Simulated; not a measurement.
# SnSe2 (P-3m1): a series of runs

One crystal, SnSe2, is run at these levels: BLYP+D4; tasks: single point, equation of state.

Program: an electronic-structure code. These are calculated values, not measurements. Logs are shortened: lines on timing, memory, paths and dates and some standing lists are left out, and cuts for length are marked.

### 1 The structure

Symmetry: P-3m1, No. 164, trigonal system. The conventional cell has a = 3.811 Å, b = 3.811 Å, c = 6.136 Å, α = 90.00°, β = 90.00°, γ = 120.00°. Sn (site symmetry -3m) has 6 Se at 2.68 Å as nearest neighbours. Around Se (site symmetry 3m) lie 3 Sn at 2.68 Å.

### 2 Single point, BLYP+D4, 24.18 Å³/atom (volume scaled by 0.94)

input.yaml reads:

```yaml
crystal:
  lattice:
    - [3.7332026603, 0.0, 0.0]
    - [-1.8666013302, 3.2330483413, 0.0]
    - [0.0, 0.0, 6.0107403631]
  atoms:
    - { symbol: Sn, position: [0.0, 0.0, 0.0] }
    - { symbol: Se, position: [0.6666666667, 0.3333333333, 0.751] }
    - { symbol: Se, position: [0.3333333333, 0.6666666667, 0.249] }
hamiltonian:
  xc: blyp
  pseudopotentials: { kind: paw }
  dispersion: d4
kpoints:
  mp_grid: { grid: [8, 8, 5] }
scf:
  occupations: { method: fermi_dirac, width: 0.05 }
output:
  forces: true
  stress: true
  eigenvalues: true
```

Potentials or basis: built-in PAW.

The run is started by

```
$ dft run input.yaml --threads 2 --pin off --max-ram 5120MiB --backend cpu --events-out ev --progress --plain --runs-dir out
```

The program printed:

```text
Warning: RAYON_NUM_THREADS=2 ignored (pool sized by the plan → 2); use --threads N
Engine: dft, aarch64-unknown-linux-gnu
Pseudopotentials: kind: paw
Pseudopotential: Sn, paw, valence charge 14, recommended cutoff 420 eV (normal), Sn.paw
Pseudopotential: Se, paw, valence charge 16, recommended cutoff 420 eV (normal), Se.paw
Functional definition: BLYP
  parameter beta = 0.0042
  parameter a = 0.04918
  parameter b = 0.132
  parameter c = 0.2533
  parameter d = 0.349
  exchange = b88_x(beta = beta)
  correlation = lyp_c(a = a, b = b, c = c, d = d)
Crystal: 3 atoms, lattice volume = 72.547 Å³
Basis set: ecut = 420 eV, 1413 PW (Γ), exchange–correlation on 50×50×90 points (8 copies of the dense FFT grid, shifted against one another)
Bands: 28, of which v1, the nominal top of the filled ones, is band 23 counted from 1 (22 counted from 0)
Symmetry: 12 space group operations
Space group: P-3m1 (ITA 164), of the structure as read, at distance tolerance 4.2e-5 Å
k-points: 40 of 320
Non-local potential: Sn, projectors of the file, l = 0: 2, l = 1: 2, l = 2: 2, l = 3: 2
Non-local potential: Se, projectors of the file, l = 0: 2, l = 1: 2, l = 2: 3, l = 3: 1
PAW form: soft (Blöchl's): semilocal exchange-correlation on the pseudo side does not see the compensation charge
PAW frozen core: Sn, regenerated for the run's functional, and the local potential with it (the file was generated under x = pbe(κ = 0.804, μ = 0.2195149727645171), c = pbe(β = 0.06672455060314922))
PAW frozen core: Se, regenerated for the run's functional, and the local potential with it (the file was generated under x = pbe(κ = 0.804, μ = 0.2195149727645171), c = pbe(β = 0.06672455060314922))
PAW one-centre angular grid: Sn, 590 points (default); XC on 64 Gauss nodes
PAW one-centre angular grid: Se, 590 points (default); XC on 64 Gauss nodes
Initial density: superposition of atomic densities (neutral atoms: chi_scale 0, normalization atom), corrected by the library's trained network
Initial wavefunctions: pseudopotential atomic-orbital guess
Functional: x = b88, c = lyp
SCF iter   1: F=—  HF=-17003.523260 eV  |F-HF|=—  |Δ(HF+E_count)|=         —  Δρ=7.48e-3  dr2=5.48e-2  ethr=1.77e-3  ⟨swp⟩=6.6  Hψ=5030  notcnv=0
preconditioner: auto → Resta (q_TF=auto, 2.529 Å⁻¹)  ε∞=2.8  [insulator: Δε(μ)=0.972 eV  Ē_g=16.624 eV  σ=0.050 eV  W_gap=1.00  n_scr=22 (ndim 8)  ℏωp=22.2 eV  f_vac=0.061  D(μ)=0.00/eV (n_scr^D=0)  ε∞_Penn≈2.8]
SCF iter   2: F=—  HF=-17003.506735 eV  |F-HF|=—  |Δ(HF+E_count)|=   1.65e-2  Δρ=3.00e-3  dr2=7.07e-3  ethr=1.19e-4  ⟨swp⟩=2.0  Hψ=1716  notcnv=0  defer=22
SCF iter   3: F=—  HF=-17003.504429 eV  |F-HF|=—  |Δ(HF+E_count)|=   2.31e-3  Δρ=9.73e-4  dr2=9.45e-4  ethr=1.54e-5  ⟨swp⟩=3.0  Hψ=2071  notcnv=0  defer=22
SCF iter   4: F=—  HF=-17003.504197 eV  |F-HF|=—  |Δ(HF+E_count)|=   2.32e-4  Δρ=2.60e-4  dr2=5.82e-5  ethr=2.05e-6  ⟨swp⟩=2.0  Hψ=1418  notcnv=0  defer=22
SCF iter   5: F=—  HF=-17003.504195 eV  |F-HF|=—  |Δ(HF+E_count)|=   2.19e-6  Δρ=7.01e-5  dr2=3.22e-6  ethr=1.26e-7  ⟨swp⟩=2.6  Hψ=1960  notcnv=0  defer=22
SCF iter   6: F=—  HF=-17003.504197 eV  |F-HF|=—  |Δ(HF+E_count)|=   2.20e-6  Δρ=1.88e-5  dr2=2.04e-7  ethr=6.99e-9  ⟨swp⟩=2.0  Hψ=2017  notcnv=0  defer=22
SCF iter   7: F=-17003.504197 eV  HF=-17003.504197 eV  |F-HF|=3.35e-10  |Δ(HF+E_count)|=   2.59e-7  Δρ=3.53e-6  dr2=8.14e-9  ethr=2.17e-10  ⟨swp⟩=7.5  Hψ=4678  notcnv=0
SCF 1 converged in 7 iterations: F = -17003.504197 eV  dr2 = 8.14e-9
SCF converged after 7 iterations
Free energy (F): -17003.504197 eV
Harris-Foulkes:  -17003.504197 eV  (|F-HF|=3.35e-10)
Internal energy: -17003.504188 eV  (E = F + TS)
E sigma→0 (E₀):  -17003.504193 eV
Entropy (-TS):   -0.000009 eV (-0.003 meV/atom)
Fermi energy:    9.885015 eV
--- Per-component energies (eV) ---
  E_band       = -802.244129
  E_kinetic    = 433.794942
  E_local      = -5949.886549  (includes V_loc(G=0)·N_el)
  E_nonlocal   = -1229.661497
  E_hartree    = 3076.043445
  E_xc         = -587.681807
  E_vxc        = -288.759237  (∫ρ·V_xc dr)
  E_paw        = -8007.207009  (= ΣΔE_a)
  E_vpaw       = 80.178872  (= ΣTr[D̂ρ^β])
  E_aug_tail   = -0.001196  (compensation charges beyond the density's cutoff)
  E_ewald      = -4736.893041
  E_disp       = -2.407911  (pairwise vdW)
  E_core_change = 0.396433  (= ΣΔE_core)
  E_smearing   = -0.000009  (= −TS)
  E_closure    = 0.000000  (closes the sum)
  Σ components = -17003.504197   (vs F -17003.504197, Δ=0.00e0)
--- Forces (eV/Å), atoms counted from 1 ---
  atom   1  Sn    -0.00000000     0.00000000     0.00000000
  atom   2  Se    -0.00000000     0.00000000    -1.76838419
  atom   3  Se     0.00000000    -0.00000000     1.76838419
  max |Σ_I F_I| component: 4.63e-18 eV/Å
--- Stress (GPa, compression-positive) ---
       10.598889       0.000000       0.000000
        0.000000      10.598889      -0.000000
        0.000000      -0.000000      10.522436
  P = ⅓ Tr σ = 10.5734 GPa (105.734 kbar)
--- Band table (eV; the first three rows and the last of 40) ---
  k-point 0: bands = ["-37.3917", "-37.3917", "-37.3916", "-37.3916", "-37.3558", "-37.3558", "-37.3549", "-37.3549", "-37.3406", "-37.3403", "-11.9991", "-11.9991", "-11.9394", "-11.9251", "-11.9251", "-5.0556", "-3.0851", "3.1780", "8.6590", "8.6590", "9.0174", "9.0174", "9.4240", "10.7549", "12.5516", "14.2141", "14.2141", "17.8746"]
  k-point 1: bands = ["-37.3917", "-37.3917", "-37.3916", "-37.3916", "-37.3557", "-37.3557", "-37.3550", "-37.3550", "-37.3405", "-37.3403", "-11.9991", "-11.9991", "-11.9393", "-11.9251", "-11.9251", "-4.9995", "-3.2122", "3.4953", "8.5083", "8.6172", "8.6172", "9.0834", "9.0834", "11.4234", "12.5688", "14.1061", "14.1061", "18.0762"]
  k-point 2: bands = ["-37.3916", "-37.3916", "-37.3916", "-37.3916", "-37.3556", "-37.3556", "-37.3551", "-37.3551", "-37.3405", "-37.3404", "-11.9991", "-11.9991", "-11.9392", "-11.9251", "-11.9251", "-4.8931", "-3.4261", "4.1396", "7.3786", "8.5677", "8.5677", "9.1734", "9.1734", "12.0343", "12.5760", "13.9404", "13.9404", "17.9723"]
  k-point 39: bands = ["-37.3913", "-37.3912", "-37.3910", "-37.3910", "-37.3558", "-37.3556", "-37.3555", "-37.3553", "-37.3399", "-37.3399", "-12.0450", "-12.0077", "-11.9347", "-11.9154", "-11.8964", "-2.8191", "-2.5897", "1.7153", "4.7876", "5.1596", "5.8927", "8.7189", "9.0115", "11.8723", "14.4370", "14.6692", "15.9550", "17.0799"]
```

Wall time 2.5 s (2 threads of Arm Neoverse V1, shared host); peak memory 0.38 GiB.

What came out:

```
Free energy            : -17003.5042 eV
Pressure               : 10.6 GPa
Largest force          : 1.768 eV/Å
Band gap on the k mesh : 0.90 eV, indirect (least direct gap 1.33 eV)
```

Caveat: odd divisions of the mesh miss points on the zone boundary, where band edges often lie, so the gap on the mesh can be too wide; spin-orbit coupling is left out, which moves the levels of the heavy elements; the PAW data sets come from PBE, with cores solved anew for the run's functional, which leaves a small shift of forces and pressure; forces of over 1 eV/Å show positions far from the minimum, so gaps and moduli don't describe the material at rest.

### 3 Single point, BLYP+D4, 24.70 Å³/atom (volume scaled by 0.96)

Edit input.yaml of step 2 so:

```diff
@@ -2,5 +2,5 @@
   lattice:
-    - [3.7332026603, 0.0, 0.0]
-    - [-1.8666013302, 3.2330483413, 0.0]
-    - [0.0, 0.0, 6.0107403631]
+    - [3.7594936861, 0.0, 0.0]
+    - [-1.8797468431, 3.2558170375, 0.0]
+    - [0.0, 0.0, 6.0530709152]
   atoms:
@@ -21 +21,5 @@
   eigenvalues: true
+  write_density: true
+  write_potential: true
+  elf: true
+  volumetric_format: npy
```

Potentials or basis: built-in PAW.

The run is started by

```
$ dft run input.yaml --threads 2 --pin off --max-ram 5120MiB --backend cpu --events-out ev --progress --plain --runs-dir out
```

Wall time 3.3 s (2 threads of Arm Neoverse V1, shared host); peak memory 0.39 GiB.

The run converged. Its results:

```
Free energy            : -17003.5957 eV
Pressure               : 8.5 GPa
Largest force          : 1.520 eV/Å
Band gap on the k mesh : 0.86 eV, indirect (least direct gap 1.22 eV)
```

Caveat: odd divisions of the mesh miss points on the zone boundary, where band edges often lie, so the gap on the mesh can be too wide; spin-orbit coupling is left out, which moves the levels of the heavy elements; the PAW data sets come from PBE, with cores solved anew for the run's functional, which leaves a small shift of forces and pressure; forces of over 1 eV/Å show positions far from the minimum, so gaps and moduli don't describe the material at rest.

### 4 Single point, BLYP+D4, 25.21 Å³/atom (volume scaled by 0.98)

Edit input.yaml of step 3 so:

```diff
@@ -2,5 +2,5 @@
   lattice:
-    - [3.7594936861, 0.0, 0.0]
-    - [-1.8797468431, 3.2558170375, 0.0]
-    - [0.0, 0.0, 6.0530709152]
+    - [3.7854220481, 0.0, 0.0]
+    - [-1.8927110241, 3.2782716577, 0.0]
+    - [0.0, 0.0, 6.0948175511]
   atoms:
```

The run is started by

```
$ dft run input.yaml --threads 2 --pin off --max-ram 5120MiB --backend cpu --events-out ev --progress --plain --runs-dir out
```

Run time: 3.3 s. Hardware: 2 threads of Arm Neoverse V1, shared host; peak memory 0.39 GiB.

The run converged. Its results:

| Item | Value |
| --- | --- |
| Free energy | -17003.6679 eV |
| Pressure | 6.6 GPa |
| Largest force | 1.290 eV/Å |
| Band gap on the k mesh | 0.83 eV, indirect (least direct gap 1.12 eV) |

Caveat: odd divisions of the mesh miss points on the zone boundary, where band edges often lie, so the gap on the mesh can be too wide; spin-orbit coupling is left out, which moves the levels of the heavy elements; the PAW data sets come from PBE, with cores solved anew for the run's functional, which leaves a small shift of forces and pressure; forces of over 1 eV/Å show positions far from the minimum, so gaps and moduli don't describe the material at rest.

### 5 Single point, BLYP+D4, 25.73 Å³/atom

Edit input.yaml of step 4 so:

```diff
@@ -2,5 +2,5 @@
   lattice:
-    - [3.7854220481, 0.0, 0.0]
-    - [-1.8927110241, 3.2782716577, 0.0]
-    - [0.0, 0.0, 6.0948175511]
+    - [3.811, 0.0, 0.0]
+    - [-1.9055, 3.3004228138, 0.0]
+    - [0.0, 0.0, 6.136]
   atoms:
@@ -21,5 +21 @@
   eigenvalues: true
-  write_density: true
-  write_potential: true
-  elf: true
-  volumetric_format: npy
```

The run is started by

```
$ dft run input.yaml --threads 2 --pin off --max-ram 5120MiB --backend cpu --events-out ev --progress --plain --runs-dir out
```

It took 2.5 s on 2 threads of Arm Neoverse V1, shared host; peak memory 0.38 GiB.

It converged, with:

| Property | Result |
| --- | --- |
| Free energy | -17003.7228 eV |
| Pressure | 4.9 GPa |
| Largest force | 1.078 eV/Å |
| Band gap on the k mesh | 0.80 eV, indirect (least direct gap 1.03 eV) |

Caveat: odd divisions of the mesh miss points on the zone boundary, where band edges often lie, so the gap on the mesh can be too wide; spin-orbit coupling is left out, which moves the levels of the heavy elements; the PAW data sets come from PBE, with cores solved anew for the run's functional, which leaves a small shift of forces and pressure; forces of over 1 eV/Å show positions far from the minimum, so gaps and moduli don't describe the material at rest.

### 6 Single point, BLYP+D4, 26.24 Å³/atom (volume scaled by 1.02)

Edit input.yaml of step 5 so:

```diff
@@ -2,5 +2,5 @@
   lattice:
-    - [3.811, 0.0, 0.0]
-    - [-1.9055, 3.3004228138, 0.0]
-    - [0.0, 0.0, 6.136]
+    - [3.8362391461, 0.0, 0.0]
+    - [-1.9181195731, 3.3222805555, 0.0]
+    - [0.0, 0.0, 6.1766369459]
   atoms:
```

Potentials or basis: built-in PAW.

The run is started by

```
$ dft run input.yaml --threads 2 --pin off --max-ram 5120MiB --backend cpu --events-out ev --progress --plain --runs-dir out
```

It took 2.6 s on 2 threads of Arm Neoverse V1, shared host; peak memory 0.39 GiB.

The run converged. Its results:

```yaml
Free_energy: -17003.7622 eV
Pressure: 3.3 GPa
Largest_force: 0.882 eV/Å
Band_gap_on_the_k_mesh: 0.77 eV, indirect (least direct gap 0.95 eV)
```

Caveat: odd divisions of the mesh miss points on the zone boundary, where band edges often lie, so the gap on the mesh can be too wide; spin-orbit coupling is left out, which moves the levels of the heavy elements; the PAW data sets come from PBE, with cores solved anew for the run's functional, which leaves a small shift of forces and pressure.

### 7 Single point, BLYP+D4, 26.76 Å³/atom (volume scaled by 1.04)

Edit input.yaml of step 6 so:

```diff
@@ -2,5 +2,5 @@
   lattice:
-    - [3.8362391461, 0.0, 0.0]
-    - [-1.9181195731, 3.3222805555, 0.0]
-    - [0.0, 0.0, 6.1766369459]
+    - [3.861150488, 0.0, 0.0]
+    - [-1.930575244, 3.3438544104, 0.0]
+    - [0.0, 0.0, 6.2167461018]
   atoms:
```

The run is started by

```
$ dft run input.yaml --threads 2 --pin off --max-ram 5120MiB --backend cpu --events-out ev --progress --plain --runs-dir out
```

Wall time 2.6 s (2 threads of Arm Neoverse V1, shared host); peak memory 0.39 GiB.

Results (log left out):

* Free energy: -17003.7877 eV
* Pressure: 2.0 GPa
* Largest force: 0.701 eV/Å
* Band gap on the k mesh: 0.73 eV, indirect (least direct gap 0.87 eV)

Caveat: odd divisions of the mesh miss points on the zone boundary, where band edges often lie, so the gap on the mesh can be too wide; spin-orbit coupling is left out, which moves the levels of the heavy elements; the PAW data sets come from PBE, with cores solved anew for the run's functional, which leaves a small shift of forces and pressure.

### 8 Single point, BLYP+D4, 27.27 Å³/atom (volume scaled by 1.06)

Edit input.yaml of step 7 so:

```diff
@@ -2,5 +2,5 @@
   lattice:
-    - [3.861150488, 0.0, 0.0]
-    - [-1.930575244, 3.3438544104, 0.0]
-    - [0.0, 0.0, 6.2167461018]
+    - [3.8857444663, 0.0, 0.0]
+    - [-1.9428722331, 3.3651534204, 0.0]
+    - [0.0, 0.0, 6.2563442784]
   atoms:
@@ -21 +21,5 @@
   eigenvalues: true
+  write_density: true
+  write_potential: true
+  elf: true
+  volumetric_format: npy
```

The run is started by

```
$ dft run input.yaml --threads 2 --pin off --max-ram 5120MiB --backend cpu --events-out ev --progress --plain --runs-dir out
```

Run time: 3.5 s. Hardware: 2 threads of Arm Neoverse V1, shared host; peak memory 0.4 GiB.

Results (log left out):

- Free energy: -17003.8006 eV
- Pressure: 0.7 GPa
- Largest force: 0.534 eV/Å
- Band gap on the k mesh: 0.70 eV, indirect (least direct gap 0.80 eV)

Caveat: odd divisions of the mesh miss points on the zone boundary, where band edges often lie, so the gap on the mesh can be too wide; spin-orbit coupling is left out, which moves the levels of the heavy elements; the PAW data sets come from PBE, with cores solved anew for the run's functional, which leaves a small shift of forces and pressure.

### 9 Equation of state, BLYP+D4

Potentials or basis: built-in PAW.

No new run: the results of the series are fitted here.

Results:

* Equilibrium volume: 27.61 Å³/atom (rough: see the caveat)
* Bulk modulus at fixed shape and positions: 58 GPa (rough)

Energy against volume, from the lowest point:
```
volume (Å³/atom)  energy (meV/atom)
          24.182              98.80
          24.697              68.30
          25.212              44.23
          25.726              25.93
          26.241              12.80
          26.755               4.32
          27.270               0.00
```

Caveat: the potentials were made for another functional, which shifts forces and pressure; the minimum lies near or beyond the end of the volumes run; the cell was scaled at fixed shape and fractional positions, which overstates the stiffness of a crystal with free parameters, most of all of layers and chains.
